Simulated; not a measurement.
## Bands of SrCd

```
Sr Cd
1.0
     4.00300    0.00000    0.00000
     0.00000    4.00300    0.00000
     0.00000    0.00000    4.00300
Sr Cd
1 1
Direct
  0.50000 0.50000 0.50000
  0.00000 0.00000 0.00000
```

Atoms are numbered in the order listed.

The cell is COD entry 2310286, as deposited and not checked against the literature; nothing was relaxed.

Theory: DFT, PBE, all-electron LAPW, scalar-relativistic.

Settings: a Γ-centred 10×10×10 k mesh, Fermi–Dirac smearing of 0.08 eV, basis error target 0.5 meV/atom, no spin polarisation.

Points in fractions of the reciprocal vectors of this cell: Γ (0, 0, 0), X (0, 0.5, 0), M (0.5, 0.5, 0), R (0.5, 0.5, 0.5). The path joins them by straight lines in the order Γ–X–M–Γ–R–X–R–M; legs that retrace an earlier one aren't tabulated. Energies are in eV from the Fermi level.

**Question.** Metal or insulator at this level of theory?

**Answer.** No gap opens: metallic or semimetallic.

**Question.** Tabulate bands 20 to 26, counted from the lowest band of the run, along the path.

**Answer.** 
```json
{"k (1/Å)": "0.00", "point": "Γ", "band 20": "-8.50", "band 21": "-8.50", "band 22": "-5.80", "band 23": "1.35", "band 24": "1.35", "band 25": "4.01", "band 26": "4.01"}
{"k (1/Å)": "0.11", "point": "", "band 20": "-8.50", "band 21": "-8.50", "band 22": "-5.74", "band 23": "1.27", "band 24": "1.37", "band 25": "3.81", "band 26": "3.81"}
{"k (1/Å)": "0.22", "point": "", "band 20": "-8.50", "band 21": "-8.50", "band 22": "-5.56", "band 23": "0.93", "band 24": "1.42", "band 25": "3.43", "band 26": "3.43"}
{"k (1/Å)": "0.34", "point": "", "band 20": "-8.51", "band 21": "-8.49", "band 22": "-5.27", "band 23": "0.30", "band 24": "1.49", "band 25": "3.05", "band 26": "3.05"}
{"k (1/Å)": "0.45", "point": "", "band 20": "-8.52", "band 21": "-8.49", "band 22": "-4.88", "band 23": "-0.48", "band 24": "1.58", "band 25": "2.72", "band 26": "2.72"}
{"k (1/Å)": "0.56", "point": "", "band 20": "-8.51", "band 21": "-8.49", "band 22": "-4.41", "band 23": "-1.29", "band 24": "1.66", "band 25": "2.47", "band 26": "2.47"}
{"k (1/Å)": "0.67", "point": "", "band 20": "-8.49", "band 21": "-8.49", "band 22": "-3.89", "band 23": "-2.02", "band 24": "1.72", "band 25": "2.32", "band 26": "2.32"}
{"k (1/Å)": "0.78", "point": "X", "band 20": "-8.49", "band 21": "-8.48", "band 22": "-3.58", "band 23": "-2.41", "band 24": "1.75", "band 25": "2.27", "band 26": "2.27"}
{"k (1/Å)": "0.90", "point": "", "band 20": "-8.49", "band 21": "-8.47", "band 22": "-3.57", "band 23": "-2.33", "band 24": "1.79", "band 25": "2.13", "band 26": "2.32"}
{"k (1/Å)": "1.01", "point": "", "band 20": "-8.50", "band 21": "-8.47", "band 22": "-3.52", "band 23": "-2.11", "band 24": "1.76", "band 25": "1.89", "band 26": "2.47"}
{"k (1/Å)": "1.12", "point": "", "band 20": "-8.52", "band 21": "-8.45", "band 22": "-3.45", "band 23": "-1.77", "band 24": "1.29", "band 25": "2.00", "band 26": "2.71"}
{"k (1/Å)": "1.23", "point": "", "band 20": "-8.53", "band 21": "-8.42", "band 22": "-3.35", "band 23": "-1.32", "band 24": "0.81", "band 25": "1.99", "band 26": "3.03"}
{"k (1/Å)": "1.35", "point": "", "band 20": "-8.55", "band 21": "-8.40", "band 22": "-3.24", "band 23": "-0.81", "band 24": "0.39", "band 25": "1.77", "band 26": "3.40"}
{"k (1/Å)": "1.46", "point": "", "band 20": "-8.56", "band 21": "-8.38", "band 22": "-3.15", "band 23": "-0.29", "band 24": "0.10", "band 25": "1.38", "band 26": "3.73"}
{"k (1/Å)": "1.57", "point": "M", "band 20": "-8.56", "band 21": "-8.37", "band 22": "-3.11", "band 23": "-0.01", "band 24": "-0.01", "band 25": "1.13", "band 26": "3.87"}
{"k (1/Å)": "1.73", "point": "", "band 20": "-8.56", "band 21": "-8.39", "band 22": "-3.20", "band 23": "-0.34", "band 24": "0.05", "band 25": "1.57", "band 26": "3.65"}
{"k (1/Å)": "1.89", "point": "", "band 20": "-8.54", "band 21": "-8.42", "band 22": "-3.55", "band 23": "-0.53", "band 24": "0.19", "band 25": "2.12", "band 26": "3.27"}
{"k (1/Å)": "2.05", "point": "", "band 20": "-8.52", "band 21": "-8.48", "band 22": "-4.15", "band 23": "-0.22", "band 24": "0.42", "band 25": "2.34", "band 26": "3.03"}
{"k (1/Å)": "2.20", "point": "", "band 20": "-8.52", "band 21": "-8.50", "band 22": "-4.79", "band 23": "0.43", "band 24": "0.70", "band 25": "2.36", "band 26": "3.02"}
{"k (1/Å)": "2.36", "point": "", "band 20": "-8.51", "band 21": "-8.50", "band 22": "-5.33", "band 23": "1.00", "band 24": "1.09", "band 25": "2.56", "band 26": "3.26"}
{"k (1/Å)": "2.52", "point": "", "band 20": "-8.50", "band 21": "-8.50", "band 22": "-5.68", "band 23": "1.25", "band 24": "1.33", "band 25": "3.34", "band 26": "3.68"}
{"k (1/Å)": "2.68", "point": "Γ", "band 20": "-8.50", "band 21": "-8.50", "band 22": "-5.80", "band 23": "1.35", "band 24": "1.35", "band 25": "4.01", "band 26": "4.01"}
{"k (1/Å)": "2.87", "point": "", "band 20": "-8.50", "band 21": "-8.50", "band 22": "-5.62", "band 23": "1.27", "band 24": "1.27", "band 25": "3.01", "band 26": "3.89"}
{"k (1/Å)": "3.07", "point": "", "band 20": "-8.52", "band 21": "-8.51", "band 22": "-5.11", "band 23": "1.06", "band 24": "1.06", "band 25": "1.88", "band 26": "3.51"}
{"k (1/Å)": "3.26", "point": "", "band 20": "-8.53", "band 21": "-8.53", "band 22": "-4.38", "band 23": "0.75", "band 24": "0.75", "band 25": "1.27", "band 26": "3.17"}
{"k (1/Å)": "3.46", "point": "", "band 20": "-8.48", "band 21": "-8.48", "band 22": "-3.56", "band 23": "0.27", "band 24": "0.27", "band 25": "1.28", "band 26": "3.21"}
{"k (1/Å)": "3.65", "point": "", "band 20": "-8.42", "band 21": "-8.42", "band 22": "-2.74", "band 23": "-0.25", "band 24": "-0.25", "band 25": "1.49", "band 26": "3.63"}
{"k (1/Å)": "3.84", "point": "", "band 20": "-8.38", "band 21": "-8.38", "band 22": "-1.85", "band 23": "-0.63", "band 24": "-0.63", "band 25": "0.55", "band 26": "3.97"}
{"k (1/Å)": "4.04", "point": "R", "band 20": "-8.37", "band 21": "-8.37", "band 22": "-0.77", "band 23": "-0.77", "band 24": "-0.77", "band 25": "-0.74", "band 26": "4.61"}
{"k (1/Å)": "4.20", "point": "", "band 20": "-8.38", "band 21": "-8.37", "band 22": "-1.66", "band 23": "-0.71", "band 24": "-0.67", "band 25": "0.32", "band 26": "4.07"}
{"k (1/Å)": "4.36", "point": "", "band 20": "-8.42", "band 21": "-8.39", "band 22": "-2.36", "band 23": "-0.63", "band 24": "-0.36", "band 25": "1.50", "band 26": "3.29"}
{"k (1/Å)": "4.51", "point": "", "band 20": "-8.48", "band 21": "-8.41", "band 22": "-2.88", "band 23": "-0.80", "band 24": "0.13", "band 25": "2.50", "band 26": "3.01"}
{"k (1/Å)": "4.67", "point": "", "band 20": "-8.53", "band 21": "-8.43", "band 22": "-3.24", "band 23": "-1.29", "band 24": "0.75", "band 25": "2.48", "band 26": "2.74"}
{"k (1/Å)": "4.83", "point": "", "band 20": "-8.51", "band 21": "-8.46", "band 22": "-3.45", "band 23": "-1.85", "band 24": "1.43", "band 25": "2.08", "band 26": "2.55"}
{"k (1/Å)": "4.99", "point": "", "band 20": "-8.49", "band 21": "-8.47", "band 22": "-3.55", "band 23": "-2.26", "band 24": "1.83", "band 25": "2.01", "band 26": "2.35"}
{"k (1/Å)": "5.15", "point": "X", "band 20": "-8.49", "band 21": "-8.48", "band 22": "-3.58", "band 23": "-2.41", "band 24": "1.75", "band 25": "2.27", "band 26": "2.27"}
{"k (1/Å)": "6.26", "point": "R", "band 20": "-8.37", "band 21": "-8.37", "band 22": "-0.77", "band 23": "-0.77", "band 24": "-0.77", "band 25": "-0.74", "band 26": "4.61"}
{"k (1/Å)": "6.37", "point": "", "band 20": "-8.38", "band 21": "-8.37", "band 22": "-1.40", "band 23": "-0.74", "band 24": "-0.74", "band 25": "0.00", "band 26": "4.18"}
{"k (1/Å)": "6.48", "point": "", "band 20": "-8.40", "band 21": "-8.37", "band 22": "-1.94", "band 23": "-0.64", "band 24": "-0.64", "band 25": "0.86", "band 26": "3.40"}
{"k (1/Å)": "6.59", "point": "", "band 20": "-8.44", "band 21": "-8.37", "band 22": "-2.37", "band 23": "-0.50", "band 24": "-0.50", "band 25": "1.82", "band 26": "2.64"}
{"k (1/Å)": "6.71", "point": "", "band 20": "-8.49", "band 21": "-8.37", "band 22": "-2.70", "band 23": "-0.33", "band 24": "-0.33", "band 25": "2.00", "band 26": "2.86"}
{"k (1/Å)": "6.82", "point": "", "band 20": "-8.53", "band 21": "-8.37", "band 22": "-2.93", "band 23": "-0.17", "band 24": "-0.17", "band 25": "1.53", "band 26": "3.96"}
{"k (1/Å)": "6.93", "point": "", "band 20": "-8.55", "band 21": "-8.37", "band 22": "-3.07", "band 23": "-0.05", "band 24": "-0.05", "band 25": "1.23", "band 26": "3.90"}
{"k (1/Å)": "7.04", "point": "M", "band 20": "-8.56", "band 21": "-8.37", "band 22": "-3.11", "band 23": "-0.01", "band 24": "-0.01", "band 25": "1.13", "band 26": "3.87"}
```

Timing: the run behind this (2 atoms in its input) took 27 s (wall time) on one thread (processor not recorded). Command: `dft run input.yaml --threads 1 --pin off --max-ram 2048MiB --backend cpu --events-out ev --progress --plain --runs-dir out`. The program was a development build.
